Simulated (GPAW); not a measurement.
# TiSe2 (P-3m1) in GPAW: band structure with PBE

Aim: the band structure of TiSe2 with PBE.

The COD entry that gives the cell may itself be a prediction, so a difference from it is no test against experiment.

Everything below comes from runs of GPAW 26.7.0. Logs are shortened: lines on timing, memory, paths and dates and some standing lists are left out, and cuts for length are marked. The log counts tension as positive stress, the text compression.

### Step 1. The structure

Symmetry: P-3m1, No. 164, trigonal system. The conventional cell has a = 3.536 Å, b = 3.536 Å, c = 6.004 Å, α = 90.00°, β = 90.00°, γ = 120.00°. Se (site symmetry 3m) has 3 Ti at 2.55 Å as nearest neighbours. Ti (site symmetry -3m) is surrounded by 6 Se at 2.55 Å.

### Step 2. Band structure, PBE

File run.py:

```python
from ase.dft.bandgap import bandgap
from ase.io import read, write
from ase.units import GPa
from gpaw import GPAW, PW

atoms = read('POSCAR')

calc = GPAW(mode=PW(600),
            xc='PBE',
            kpts={'size': (9, 9, 5), 'gamma': True},
            occupations={'name': 'fermi-dirac', 'width': 0.05},
            nbands=24,
            convergence={'density': 1e-05, 'energy': 1e-05},
            maxiter=150,
            txt='gpaw.txt')
atoms.calc = calc
energy = atoms.get_potential_energy()
forces = atoms.get_forces()
stress = atoms.get_stress()
calc.write('gs.gpw')
write('result.traj', atoms)
print(f'Energy: {energy:.6f} eV')
print('Forces (eV/A):')
print(forces.round(4))
print('Stress (GPa):', (stress / GPa).round(3))
print('Fermi level:', round(calc.get_fermi_level(), 4), 'eV')
print(f'Gap: {bandgap(calc)[0]:.4f} eV, direct: {bandgap(calc, direct=True)[0]:.4f} eV')

path = atoms.cell.bandpath('GMKGALHA,LM,KH', npoints=100, eps=1e-4)
bs_calc = calc.fixed_density(kpts=path, symmetry='off', nbands=38,
                             convergence={'bands': 'CBM+6.0', 'eigenstates': 1e-6}, txt='bands.txt')
bs = bs_calc.band_structure()
bs.write('bs.json')
print(f'Gap on the path: {bandgap(bs_calc)[0]:.4f} eV')
```

File POSCAR:

```
TiSe2
1.0
    3.5360000000      0.0000000000      0.0000000000
   -1.7680000000      3.0622658278      0.0000000000
    0.0000000000      0.0000000000      6.0040000000
Se Ti
2 1
Direct
    0.6666666667      0.3333333333      0.7448000000
    0.3333333333      0.6666666667      0.2552000000
    0.0000000000      0.0000000000      0.0000000000
```

Potentials or basis: GPAW PAW data sets (gpaw-data 1.2.1), pw.

The run is started by

```bash
> OMP_NUM_THREADS=1 python run.py
```

gpaw.txt:

```text
__  _  _
 | _ |_)|_||  |
 |__||  | ||/\| - 26.7.0

Input parameters:
  mode=PW(ecut=600.0),
  convergence={'density': 1e-05, 'energy': 1e-05},
  kpts=MonkhorstPack(size=(9, 9, 5), gamma=True),
  maxiter=150,
  nbands=24,
  occupations=Occupations(name='fermi-dirac', width=0.05),
  xc=XC(name='PBE')

Diagonalizing LCAO Hamiltonian
Converting LCAO to pw mode

            Se

         Se

       Ti

Atoms  # Å, Bohr magnetons
|   | symbol |         x |        y |        z |    initial magnetic moments |
|---|--------|-----------|----------|----------|-----------------------------|
| 0 |     Se |  1.768000 | 1.020755 | 4.471779 | ( 0.0000,  0.0000,  0.0000) |
| 1 |     Se | -0.000000 | 2.041511 | 1.532221 | ( 0.0000,  0.0000,  0.0000) |
| 2 |     Ti |  0.000000 | 0.000000 | 0.000000 | ( 0.0000,  0.0000,  0.0000) |

Unit cell  # Å
| periodic |         x |        y |        z |  lengths |     angles |
|----------|-----------|----------|----------|----------|------------|
|      yes |  3.536000 | 0.000000 | 0.000000 | 3.536000 |  90.000000 |
|      yes | -1.768000 | 3.062266 | 0.000000 | 3.536000 |  90.000000 |
|      yes |  0.000000 | 0.000000 | 6.004000 | 6.004000 | 120.000000 |

Number of symmetries: 12
Symmetry operations  # r_c * U_cc + t_c -> r_c
|    | kind |            matrix            |
|----|------|------------------------------|
|  0 |  σ   |  1, 1, 0,  0,-1, 0,  0, 0, 1 |
|  1 |  S6  |  1, 1, 0, -1, 0, 0,  0, 0,-1 |
|  2 |  E   |  1, 0, 0,  0, 1, 0,  0, 0, 1 |
|  3 |  C2  |  1, 0, 0, -1,-1, 0,  0, 0,-1 |
|  4 |  C2  |  0, 1, 0,  1, 0, 0,  0, 0,-1 |
|  5 |  C3  |  0, 1, 0, -1,-1, 0,  0, 0, 1 |
|  6 |  S6  |  0,-1, 0,  1, 1, 0,  0, 0,-1 |
|  7 |  σ   |  0,-1, 0, -1, 0, 0,  0, 0, 1 |
|  8 |  σ   | -1, 0, 0,  1, 1, 0,  0, 0, 1 |
|  9 |  i   | -1, 0, 0,  0,-1, 0,  0, 0,-1 |
| 10 |  C3  | -1,-1, 0,  1, 0, 0,  0, 0, 1 |
| 11 |  C2  | -1,-1, 0,  0, 1, 0,  0, 0,-1 |

BZ-sampling:
  Number of BZ points: 405
  Number of IBZ points: 50

  Monkhorst-Pack size: [9, 9, 5]
  Monkhorst-Pack shift: [0, 0, 0]

K-points  # in reciprocal-cell coordinates
|     |                                coordinates |     weight |
|-----|--------------------------------------------|------------|
|   0 | (  0.00000000,   0.00000000,   0.00000000) | 0.00246914 |
|   1 | (  0.00000000,   0.00000000,   0.20000000) | 0.00493827 |
|   2 | (  0.00000000,   0.00000000,   0.40000000) | 0.00493827 |
|   3 | (  0.11111111,   0.00000000,  -0.40000000) | 0.01481481 |
|   4 | (  0.11111111,   0.00000000,  -0.20000000) | 0.01481481 |
|   5 | (  0.11111111,   0.00000000,   0.00000000) | 0.01481481 |
|   6 | (  0.11111111,   0.00000000,   0.20000000) | 0.01481481 |
|   7 | (  0.11111111,   0.00000000,   0.40000000) | 0.01481481 |
|   8 | (  0.22222222,  -0.11111111,   0.00000000) | 0.01481481 |
|   9 | (  0.22222222,  -0.11111111,   0.20000000) | 0.02962963 |
| ... |                                            |            |
|  49 | (  0.44444444,   0.44444444,   0.40000000) | 0.02962963 |

Plane wave coefficients: 2193
Cutoff: 600.0 eV

Spin-components: 1 (collinear spins)
Bands:           24
Projectors:      16
Spin-degeneracy: 2
Datatype:        complex128

Parallelization:
  kpt:    1
  domain: 1
  band:   1

Density:
  Valence electrons: 24.0
  Components: 1
  Grid points: [20 20 35]
  Charge: 0.0  # |e|

Potential:
  Grid points: [20 20 35]

species:
  Se:
    name:    Selenium
    Z:       34.0
    valence: 6
    core:    28
    charge:  0.0  # [|e|]
    compensation charges:
      type: gauss
      rc: 0.27  # [Å]
      lmax: 2
    cutoffs:
      filter: 1.77  # [Å]
      core: 2.67  # [Å]
    projectors
    | kind |    occ | energy [eV] | rcut [Å] |
    |------|--------|-------------|----------|
    |   4s |  2.000 |     -17.277 |    0.847 |
    |   4p |  4.000 |      -6.512 |    1.005 |
    |    s |        |       9.935 |    0.847 |
    |    p |        |      20.699 |    1.005 |
    |    d |        |       0.000 |    0.847 |

    Using partial waves for Se as LCAO basis

  Ti:
    name:    Titanium
    Z:       22.0
    valence: 12
    core:    10
    charge:  0.0  # [|e|]
    compensation charges:
      type: gauss
      rc: 0.38  # [Å]
      lmax: 2
    cutoffs:
      filter: 2.23  # [Å]
      core: 1.02  # [Å]
    projectors
    | kind |    occ | energy [eV] | rcut [Å] |
    |------|--------|-------------|----------|
    |   3s |  2.000 |     -62.623 |    1.270 |
    |   4s |  2.000 |      -4.466 |    1.270 |
    |   3p |  6.000 |     -38.862 |    1.058 |
    |   4p |  0.000 |      -1.466 |    1.058 |
    |   3d |  2.000 |      -4.258 |    1.058 |
    |    d |        |      22.953 |    1.058 |

    Using partial waves for Ti as LCAO basis

Reference energy: -155431.078543  # eV

eigensolver:
  PPCG
  Converge bands: occupied
  niter=2

density mixing:
  MSR1-Mixer
  Pratt-step length: 0.05
  Maximum mixing coefficient: 0.75
  Old densities: 10
  SVD Regularization: 0.005
  Good broyden scale: 1.0
  Trust region scale: 1.0
  Backstep threshold: 4.0
  History deletion threshold: 6.0
  Fourier metric: weight=20.0, sigma=0.015

occupation numbers:
  Fermi-Dirac:
    width: 0.0500  # eV

poisson solver:
  ecut: 4800.0  # eV

xc functional:
  name: PBE with 2 nearest neighbor stencil

convergence criteria:
- Maximum integral of absolute [dens]ity change: 1e-05 electrons / valence electron
- Maximum [total energy] change in last 3 cyles: 1e-05 eV / valence electron
- Maximum integral of absolute [eigenst]ate change: 4e-08 eV^2 / valence electron
maximum number of iterations: 150

SCF iterations
|iter     | |      energy | eigst |  dens |
|---------|-|-------------|-------|-------|
|iter:   1| |  -17.372291 | -0.10 |       |
|iter:   2| |  -17.241884 | -2.46 | -1.14 |
|iter:   3| |  -17.000108 | -2.05 | -1.20 |
|iter:   4| |  -16.989994 | -2.73 | -1.50 |
|iter:   5| |  -16.998892 | -3.29 | -1.84 |
|iter:   6| |  -16.993977 | -4.02 | -2.12 |
|iter:   7| |  -16.993989 | -5.69 | -3.07 |
|iter:   8| |  -16.993993c| -6.25 | -3.50 |
|iter:   9| |  -16.993993c| -7.62c| -4.27 |
|iter:  10| |  -16.993993c| -8.12c| -4.96 |
|iter:  11| |  -16.993993c| -8.66c| -5.61c|

Converged in 11 steps
Energy contributions relative to reference atoms: (reference = -155431.078543)

Energy contributions:
  Kinetic:          24.872808
  Coulomb:         -25.901030
  Zero:              0.014978
  External:          0.000000
  Xc:              -15.977544
  Entropy:          -0.006410
  Spinorbit:         0.000000
  ----------------------------
  Free energy:     -16.997198
  Extrapolated:    -16.993993

dipole moment: (-5.639339, -9.767621, -19.150786)  # |e|*Ang

Fermi level: 6.347
Eigenvalues  # (at kpt = [0.000, 0.000, 0.000])
| band index |      eig [eV] | occ [0-2] |
|------------|---------------|-----------|
|          0 |       -51.254 |     2.000 |
|          1 |       -27.490 |     2.000 |
|          2 |       -27.482 |     2.000 |
|          3 |       -27.482 |     2.000 |
|          4 |        -7.609 |     2.000 |
|          5 |        -6.179 |     2.000 |
[... 9 lines left out ...]
|         15 |         9.664 |     0.000 |
|         16 |         9.664 |     0.000 |
|        ... |               |           |
|         23 |        18.672 |     0.000 |

No gap
No difference between direct/indirect transitions

Forces  # eV/Ang
|        x |       y |        z |
|----------|---------|----------|
|  0.00000 | 0.00000 | -0.10060 |  # Se   0
| -0.00000 | 0.00000 |  0.10060 |  # Se   1
| -0.00000 | 0.00000 |  0.00000 |  # Ti   2

Stress tensor  # eV/Ang^3
|         x |         y |         z |
|-----------|-----------|-----------|
| -0.006387 | -0.000000 |  0.000000 |
| -0.000000 | -0.006387 |  0.000000 |
|  0.000000 |  0.000000 | -0.013640 |

# Writing to gs.gpw (mode='')
```

bands.txt:

```text
Diagonalizing LCAO Hamiltonian
Converting LCAO to pw mode
convergence criteria:
- Maximum integral of absolute [eigenst]ate change: 1e-06 eV^2 / valence electron
maximum number of iterations: 150

SCF iterations
|iter     | |      energy | eigst |  dens |
|---------|-|-------------|-------|-------|
|iter:   1| |             | +0.49 |       |
[... 105 lines left out ...]
         [0.33333333, 0.33333333, 0.        ],
         [0.33333333, 0.33333333, 0.07142857],
         [0.33333333, 0.33333333, 0.14285714],
         [0.33333333, 0.33333333, 0.21428571],
         [0.33333333, 0.33333333, 0.28571429],
         [0.33333333, 0.33333333, 0.35714286],
         [0.33333333, 0.33333333, 0.42857143],
         [0.33333333, 0.33333333, 0.5       ]])),
  maxiter=150,
  nbands=38,
  occupations=Occupations(name='fermi-dirac', width=0.05),
  symmetry=Symmetry(point_group=False, time_reversal=False),
  xc=XC(name='PBE')
```

Run time: 83 s. Hardware: 1 thread of Arm Neoverse V2, shared host; peak memory 0.41 GiB.

What came out:

- Free energy: -16.9972 eV
- Pressure: 1.4 GPa
- Largest force: 0.101 eV/Å
- Band gap along the path: none (metal or under the smearing width)

Forces on the atoms (eV/Å):
```
Se   0.000  0.000 -0.101
Se   0.000  0.000  0.101
Ti   0.000  0.000  0.000
```

Levels at the corners of the path, in eV from the Fermi level:
```csv
point,band 10,band 11,band 12,band 13,band 14,band 15
Γ,0.17,0.46,0.46,0.46,0.46,0.65
M,-2.71,-2.29,-1.40,0.10,1.35,1.74
K,-2.58,-2.58,-2.39,1.10,1.63,1.63
Γ,0.17,0.46,0.46,0.46,0.46,0.65
A,-2.26,0.24,0.24,0.44,0.44,1.23
L,-2.50,-1.22,-1.00,-0.16,1.35,1.71
H,-3.13,-2.08,-2.08,1.11,1.26,1.26
A,-2.26,0.24,0.24,0.44,0.44,1.23
L,-2.50,-1.22,-1.00,-0.16,1.35,1.71
M,-2.71,-2.29,-1.40,0.10,1.35,1.74
K,-2.58,-2.58,-2.39,1.10,1.63,1.63
H,-3.13,-2.08,-2.08,1.11,1.26,1.26
```

Caveat: this functional lacks dispersion, which binds the layers, so the pressure and a relaxed spacing across them are unreliable.
